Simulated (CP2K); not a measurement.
# Rb (Im-3m) in CP2K: notebook, part 2 of 2

CP2K 2026.2. The steps go on from the part before.

### 3 Single point, LDA, 86.28 Å³/atom (volume scaled by 0.98)

The input, rb_eos.inp:

```
&GLOBAL
  PROJECT rb_eos
  RUN_TYPE ENERGY_FORCE
  PRINT_LEVEL LOW
&END GLOBAL
&FORCE_EVAL
  METHOD QS
  STRESS_TENSOR ANALYTICAL
  &DFT
    BASIS_SET_FILE_NAME BASIS_MOLOPT_UZH
    POTENTIAL_FILE_NAME GTH_POTENTIALS
    WFN_RESTART_FILE_NAME previous-RESTART.kp
    &MGRID
      CUTOFF 450
      REL_CUTOFF 60
      NGRIDS 5
    &END MGRID
    &QS
      METHOD GPW
      EPS_DEFAULT 1.0E-9
    &END QS
    &KPOINTS
      SCHEME MONKHORST-PACK 7 7 7
      GAMMA_CENTERED T
      SYMMETRY T
      SYMMETRY_BACKEND SPGLIB
    &END KPOINTS
    &SCF
      SCF_GUESS RESTART
      EPS_SCF 1.0E-6
      MAX_SCF 100
      ADDED_MOS 8
      CHOLESKY OFF
      EPS_EIGVAL 1.0E-7
      &DIAGONALIZATION ON
        ALGORITHM STANDARD
      &END DIAGONALIZATION
      &MIXING ON
        METHOD BROYDEN_MIXING
        ALPHA 0.4
        BETA 1.5
        NBUFFER 8
      &END MIXING
      &SMEAR ON
        METHOD FERMI_DIRAC
        ELECTRONIC_TEMPERATURE [K] 580.226
      &END SMEAR
    &END SCF
    &XC
      &XC_FUNCTIONAL
        &LDA_X
        &END LDA_X
        &LDA_C_PW
        &END LDA_C_PW
      &END XC_FUNCTIONAL
    &END XC
    &PRINT
      &KPOINTS ON
      &END KPOINTS
      &MULLIKEN ON
      &END MULLIKEN
      &MO ON
        ENERGIES T
        OCCUPATION_NUMBERS T
        &EACH
          QS_SCF 0
        &END EACH
        ADD_LAST NUMERIC
      &END MO
    &END PRINT
  &END DFT
  &SUBSYS
    &CELL
      ABC 4.8214937396 4.8214937396 4.8214937396
      ALPHA_BETA_GAMMA 109.4712206328 109.4712206349 109.4712206350
      PERIODIC XYZ
    &END CELL
    &COORD
      SCALED
      Rb  0.0000000000 0.0000000000 0.0000000000
    &END COORD
    &KIND Rb
      BASIS_SET TZVP-MOLOPT-PBE-GTH-q9
      POTENTIAL GTH-PADE-q9
    &END KIND
    &PRINT
      &ATOMIC_COORDINATES ON
      &END ATOMIC_COORDINATES
      &CELL ON
      &END CELL
      &SYMMETRY ON
      &END SYMMETRY
    &END PRINT
  &END SUBSYS
  &PRINT
    &FORCES ON
    &END FORCES
    &STRESS_TENSOR ON
    &END STRESS_TENSOR
  &END PRINT
&END FORCE_EVAL
```

Potentials or basis: GTH_POTENTIALS Rb GTH-PADE-q9; TZVP-MOLOPT-PBE-GTH basis.

Launch:

```bash
> OMP_NUM_THREADS=1 cp2k.psmp -i rb_eos.inp -o rb_eos.out
```

Results (log left out):

```
Free energy            : -656.3475 eV
Pressure               : -0.3 GPa
Band gap on the k mesh : none (metal or under the smearing width)
```

Caveat: the basis of atomic orbitals isn't converged, which shifts pressures, moduli and gaps.

### 4 Single point, LDA, 89.80 Å³/atom (volume scaled by 1.02)

rb_eos.inp: that of step 3 with these lines changed.

```diff
@@ -73,4 +73,4 @@
     &CELL
-      ABC 4.8214937396 4.8214937396 4.8214937396
-      ALPHA_BETA_GAMMA 109.4712206328 109.4712206349 109.4712206350
+      ABC 4.8862194998 4.8862194998 4.8862194998
+      ALPHA_BETA_GAMMA 109.4712206332 109.4712206348 109.4712206347
       PERIODIC XYZ
```

Launch:

```bash
> OMP_NUM_THREADS=1 cp2k.psmp -i rb_eos.inp -o rb_eos.out
```

The run converged. Its results:

- Free energy: -656.3398 eV
- Pressure: -0.4 GPa
- Band gap on the k mesh: none (metal or under the smearing width)

Caveat: the basis of atomic orbitals isn't converged, which shifts pressures, moduli and gaps.

### 5 Single point, LDA, 84.52 Å³/atom (volume scaled by 0.96)

rb_eos.inp: that of step 4 with these lines changed.

```diff
@@ -73,4 +73,4 @@
     &CELL
-      ABC 4.8862194998 4.8862194998 4.8862194998
-      ALPHA_BETA_GAMMA 109.4712206332 109.4712206348 109.4712206347
+      ABC 4.7884687734 4.7884687734 4.7884687734
+      ALPHA_BETA_GAMMA 109.4712206339 109.4712206344 109.4712206345
       PERIODIC XYZ
```

Launch:

```bash
> OMP_NUM_THREADS=1 cp2k.psmp -i rb_eos.inp -o rb_eos.out
```

It converged, with:

* Free energy: -656.3505 eV
* Pressure: -0.2 GPa
* Band gap on the k mesh: none (metal or under the smearing width)

Caveat: the basis of atomic orbitals isn't converged, which shifts pressures, moduli and gaps.

### 6 Single point, LDA, 91.57 Å³/atom (volume scaled by 1.04)

rb_eos.inp: that of step 5 with these lines changed.

```diff
@@ -73,4 +73,4 @@
     &CELL
-      ABC 4.7884687734 4.7884687734 4.7884687734
-      ALPHA_BETA_GAMMA 109.4712206339 109.4712206344 109.4712206345
+      ABC 4.9179490869 4.9179490869 4.9179490870
+      ALPHA_BETA_GAMMA 109.4712206345 109.4712206342 109.4712206344
       PERIODIC XYZ
```

Potentials or basis: GTH_POTENTIALS Rb GTH-PADE-q9; TZVP-MOLOPT-PBE-GTH basis.

Launch:

```bash
> OMP_NUM_THREADS=1 cp2k.psmp -i rb_eos.inp -o rb_eos.out
```

Results (log left out):

| Item | Value |
| --- | --- |
| Free energy | -656.3353 eV |
| Pressure | -0.4 GPa |
| Band gap on the k mesh | none (metal or under the smearing width) |

Caveat: the basis of atomic orbitals isn't converged, which shifts pressures, moduli and gaps.

### 7 Single point, LDA, 82.76 Å³/atom (volume scaled by 0.94)

rb_eos.inp: that of step 6 with these lines changed.

```diff
@@ -73,4 +73,4 @@
     &CELL
-      ABC 4.9179490869 4.9179490869 4.9179490870
-      ALPHA_BETA_GAMMA 109.4712206345 109.4712206342 109.4712206344
+      ABC 4.7549818822 4.7549818822 4.7549818822
+      ALPHA_BETA_GAMMA 109.4712206344 109.4712206342 109.4712206341
       PERIODIC XYZ
```

Launch:

```bash
> OMP_NUM_THREADS=1 cp2k.psmp -i rb_eos.inp -o rb_eos.out
```

Results (log left out):

```yaml
Free_energy: -656.3529 eV
Pressure: -0.2 GPa
Band_gap_on_the_k_mesh: none (metal or under the smearing width)
```

Caveat: the basis of atomic orbitals isn't converged, which shifts pressures, moduli and gaps.

### 8 Single point, LDA, 93.33 Å³/atom (volume scaled by 1.06)

rb_eos.inp: that of step 7 with these lines changed.

```diff
@@ -73,4 +73,4 @@
     &CELL
-      ABC 4.7549818822 4.7549818822 4.7549818822
-      ALPHA_BETA_GAMMA 109.4712206344 109.4712206342 109.4712206341
+      ABC 4.9492744480 4.9492744479 4.9492744480
+      ALPHA_BETA_GAMMA 109.4712206344 109.4712206341 109.4712206343
       PERIODIC XYZ
```

Launch:

```bash
> OMP_NUM_THREADS=1 cp2k.psmp -i rb_eos.inp -o rb_eos.out
```

It converged, with:

```
Free energy            : -656.3304 eV
Pressure               : -0.5 GPa
Band gap on the k mesh : none (metal or under the smearing width)
```

Caveat: the basis of atomic orbitals isn't converged, which shifts pressures, moduli and gaps.

### 9 Equation of state, LDA

Potentials or basis: GTH_POTENTIALS Rb GTH-PADE-q9; TZVP-MOLOPT-PBE-GTH basis.

No new run: the results of the series are fitted here.

What came out:

```
Equilibrium volume : 78.15 Å³/atom (rough: see the caveat)
Bulk modulus       : 3.7 GPa (rough)
```

Energy against volume, from the lowest point:
```
volume (Å³/atom)  energy (meV/atom)
          82.761               0.00
          84.522               2.43
          86.283               5.46
          88.043               9.04
          89.804              13.13
          91.565              17.64
          93.326              22.54
```

Caveat: the minimum lies near or beyond the end of the volumes run; the basis of atomic orbitals isn't converged, which shifts pressures, moduli and gaps.
